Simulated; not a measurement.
# TiMo: how the settings move a single-point run

Aim: see which settings change the result for TiMo, by how much, and at what cost.

Method: reference: DFT, PBE, all-electron PAW with datasets made for the crystal, scalar-relativistic.

## 1. The system as given

Symmetry: Cmmm, No. 65, orthorhombic system. Conventional cell: a = 3.187 Å, b = 4.721 Å, c = 4.251 Å, α = 90.00°, β = 90.00°, γ = 90.00°. Ti (site symmetry mmm) is surrounded by 4 Mo at 2.66 Å and 4 Ti at 2.85 Å. Around Mo (site symmetry mmm) lie 4 Ti at 2.66 Å and 4 Mo at 2.85 Å.

As a file:

```
Ti Mo
1.0
     1.59357   -2.36042    0.00000
     1.59357    2.36042    0.00000
     0.00000    0.00000    4.25072
Ti Mo
1 1
Direct
  0.50000 0.50000 0.50000
  0.00000 0.00000 0.00000
```

## 2. Reference

File input.yaml:

```yaml
crystal:
  lattice:
    - [1.593572, -2.3604228448, 0.0]
    - [1.593572, 2.3604228448, 0.0]
    - [0.0, 0.0, 4.2507215034]
  atoms:
    - { symbol: Ti, position: [0.5, 0.5, 0.5] }
    - { symbol: Mo, position: [0.0, 0.0, 0.0] }
kpoints:
  mp_grid: { grid: [11, 11, 7] }
scf:
  occupations: { method: fermi_dirac, width: 0.05 }
hamiltonian:
  xc: pbe
  pseudopotentials: { kind: all_electron, datasets: crystal }
output:
  forces: true
  stress: true
  eigenvalues: true
  efg: { contact_densities: true }
```

Run with:

```sh
$ dft run input.yaml --threads 1 --pin off --max-ram 2048MiB --backend cpu --events-out ev --progress --plain --runs-dir out
```

## 3. Changing settings: xc revpbe

input.yaml: that of step 2 with these lines changed.

```diff
@@ -13,3 +13,3 @@
 hamiltonian:
-  xc: pbe
+  xc: revpbe
   pseudopotentials: { kind: all_electron, datasets: crystal }
```

**Question.** What will these runs give? Wanted: for each run, ending; energy change; pressure; gap; force.

The runs gave:

```
         run     ending   energy change  pressure (GPa)  gap (eV)  force (eV/Å)  cycles  time
   reference  converged               -            -0.2      0.00          0.00      10  14 s
1: xc revpbe  converged  not comparable             2.3      0.00          0.00      10  14 s
```

Residual by cycle in the longest SCF loop of each run; runs are numbered as in the table. The quantity is the density residual dr2, in eV.

```
cycle  reference   run 1
    1       11.3    10.8
    2       1.38    1.34
    3       2.03       2
    4        1.3    1.27
    5      0.161   0.156
    6     0.0222  0.0235
    7     1.1e-4  1.3e-4
    8     2.1e-5  1.2e-5
    9     1.1e-6  4.3e-7
   10     2.9e-8  1.6e-8
```

A change of functional puts the total energy on another scale; the pressure goes from -0.2 to 2.3 GPa. At this fixed cell a higher pressure means that this functional prefers a larger volume than the reference.

Cost: two timed runs behind this (inputs of 2 atoms) needed 14 s of wall time each, on one thread of Arm Neoverse V2. The hosts were shared with other jobs. The program was a development build.
